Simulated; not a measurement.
YC2:

```
CELL_PARAMETERS angstrom
-1.83855 1.83855 3.09410
1.83855 -1.83855 3.09410
1.83855 1.83855 -3.09410
ATOMIC_POSITIONS crystal
Y 0.00000 0.00000 0.00000
C 0.60490 0.60490 0.00000
C 0.39510 0.39510 0.00000
```

Base run:

* Program: an electronic-structure code
* Functional: r2SCAN
* Potentials or basis: built-in PAW
* Cutoff: 500 eV (not typed: the program's choice for these potentials)
* k mesh: 10 × 10 × 10
* Occupations: fermi-dirac, width 0.05 eV
* Spin: no spin polarisation

Its results: band gap on the k mesh none (metal or under the smearing width); pressure -0.6 GPa; largest force 0.349 eV/Å.

Task: The run is repeated on the same cell with these changes: hubbard terms from none to Y d U = 2 eV; hubbard projectors from none to ortho-atomic (the default). What comes out?

Result: Band gap on the k mesh none (metal or under the smearing width); pressure 1.6 GPa; largest force 0.203 eV/Å.

Caveats: the PAW data sets come from PBE, with cores solved anew for the run's functional, which leaves a small shift of forces and pressure; U without spin polarisation on a metal has little footing (some runs); the U is typed as a test and isn't derived for this compound (some runs).

Wall-clock times with 3 atoms in the input: r2SCAN single point, 4.1 s; r2SCAN+U single point, 5.6 s. They ran on 2 threads of Arm Neoverse V1. This isn't a like-for-like benchmark. The hosts were shared with other jobs. The program was a development build.
